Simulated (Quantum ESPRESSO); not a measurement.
A calculation with Quantum ESPRESSO 7.5 of SiO2 (native input, structure typed inline):

The input pw.in:

```
&CONTROL
  calculation = 'scf'
  prefix = 'pwscf'
  outdir = './tmp'
  pseudo_dir = './pseudo'
  tprnfor = .true.
  tstress = .true.
  disk_io = 'low'
/
&SYSTEM
  ibrav = 0
  celldm(1) = 8
  nat = 9
  ntyp = 2
  ecutwfc = 55
  ecutrho = 440
  nbnd = 33
  occupations = 'smearing'
  smearing = 'fd'
  degauss = 0.00367493
/
&ELECTRONS
  conv_thr = 1.8d-09
  electron_maxstep = 120
  mixing_beta = 0.5
/
ATOMIC_SPECIES
Si    28.0850 Si.pbe-n-rrkjus_psl.1.0.0.UPF
O     15.9990 O.pbe-n-kjpaw_psl.0.1.UPF
CELL_PARAMETERS alat
  1.1609924982203   0.0000000000000   0.0000000000000
 -0.5804962491219   1.0054489970705   0.0000000000000
  0.0000000000000   0.0000000000000   1.2829589568710
ATOMIC_POSITIONS crystal
Si     0.4689114100    0.0000000000    0.3333333333
Si     0.0000000000    0.4689114100    0.6666666667
Si     0.5310885900    0.5310885900    0.0000000000
O      0.8558288200    0.5866057100    0.8817756867
O      0.7307768900    0.1441711800    0.5484423533
O      0.4133942900    0.2692231100    0.2151090200
O      0.1441711800    0.7307768900    0.4515576467
O      0.5866057100    0.8558288200    0.1182243133
O      0.2692231100    0.4133942900    0.7848909800
K_POINTS automatic
6 6 5 0 0 0
```

File pp_density.in:

```
&INPUTPP
  prefix = 'pwscf'
  outdir = './tmp'
  filplot = 'density.dat'
  plot_num = 0
/
&PLOT
  nfile = 1
  filepp(1) = 'density.dat'
  iflag = 3
  output_format = 6
  fileout = 'density.cube'
/
```

Contents of pp_potential.in:

```
&INPUTPP
  prefix = 'pwscf'
  outdir = './tmp'
  filplot = 'potential.dat'
  plot_num = 11
/
&PLOT
  nfile = 1
  filepp(1) = 'potential.dat'
  iflag = 3
  output_format = 6
  fileout = 'potential.cube'
/
```

Potentials or basis: SSSP 1.3 efficiency PBE.

Command:

```sh
$ OMP_NUM_THREADS=1 pw.x -in pw.in > pw.out
$ OMP_NUM_THREADS=1 pp.x -in pp_density.in > pp_density.out
$ OMP_NUM_THREADS=1 pp.x -in pp_potential.in > pp_potential.out
```

The cell comes from a database or a generator and needn't be the stable form of this composition.

Task: Write the same calculation in another form: ASE script, structure from a POSCAR.

Result: As run:

The input run.py:

```python
import numpy as np
from ase.calculators.espresso import Espresso, EspressoProfile
from ase.io import read

atoms = read('POSCAR')

input_data = {
    'control': {'calculation': 'scf', 'prefix': 'pwscf', 'outdir': './tmp', 'tprnfor': True, 'tstress': True, 'disk_io': 'nowf'},
    'system': {'ecutwfc': 55.0, 'ecutrho': 440.0, 'nbnd': 33, 'occupations': 'smearing', 'smearing': 'fd', 'degauss': 0.00367493},
    'electrons': {'conv_thr': 1.8e-09, 'electron_maxstep': 120, 'mixing_beta': 0.5},
}
pseudopotentials = {'O': 'O.pbe-n-kjpaw_psl.0.1.UPF', 'Si': 'Si.pbe-n-rrkjus_psl.1.0.0.UPF'}
profile = EspressoProfile(command='pw.x', pseudo_dir='pseudo')
dft = Espresso(profile=profile, input_data=input_data, pseudopotentials=pseudopotentials, kpts=(6, 6, 5), koffset=(0, 0, 0))
atoms.calc = dft

print(f'energy {atoms.get_potential_energy():.8f} eV')
print('forces (eV/A)')
print(np.round(atoms.get_forces(), 6))
print('stress (eV/A^3, Voigt)')
print(np.round(atoms.get_stress(), 8))
print(f'Fermi level {dft.get_fermi_level():.4f} eV')
```

The input POSCAR:

```
SiO2
1.0
    4.9149661767      0.0000000000      0.0000000000
   -2.4574830884      4.2564855678      0.0000000000
    0.0000000000      0.0000000000      5.4313011400
Si O
3 6
Direct
    0.4689114100      0.0000000000      0.3333333333
    0.0000000000      0.4689114100      0.6666666667
    0.5310885900      0.5310885900      0.0000000000
    0.8558288200      0.5866057100      0.8817756867
    0.7307768900      0.1441711800      0.5484423533
    0.4133942900      0.2692231100      0.2151090200
    0.1441711800      0.7307768900      0.4515576467
    0.5866057100      0.8558288200      0.1182243133
    0.2692231100      0.4133942900      0.7848909800
```

Potentials or basis: SSSP 1.3 efficiency PBE.

Run with:

```bash
$ OMP_NUM_THREADS=1 python run.py
```

Both were run:

|  | native input, structure typed inline | ASE script, structure from a POSCAR |
| --- | --- | --- |
| Pressure | 6.0 GPa | 6.0 GPa |
| Largest force | 0.314 eV/Å | 0.314 eV/Å |
| Band gap on the k mesh | 5.95 eV, indirect (least direct gap 6.26 eV) | 5.95 eV, indirect (least direct gap 6.26 eV) |

Keys that steer only the numerical path or the files written may differ.

Caveat: an odd mesh through Γ misses points on the zone boundary, where band edges often lie.

Timing: of two timed runs behind this (PBE single point; inputs of 9 atoms), the shorter needed 2.3 min of wall time and the longer 2.4 min, on one thread of Arm Neoverse V1. The hosts were shared with other jobs, which can slow a run.
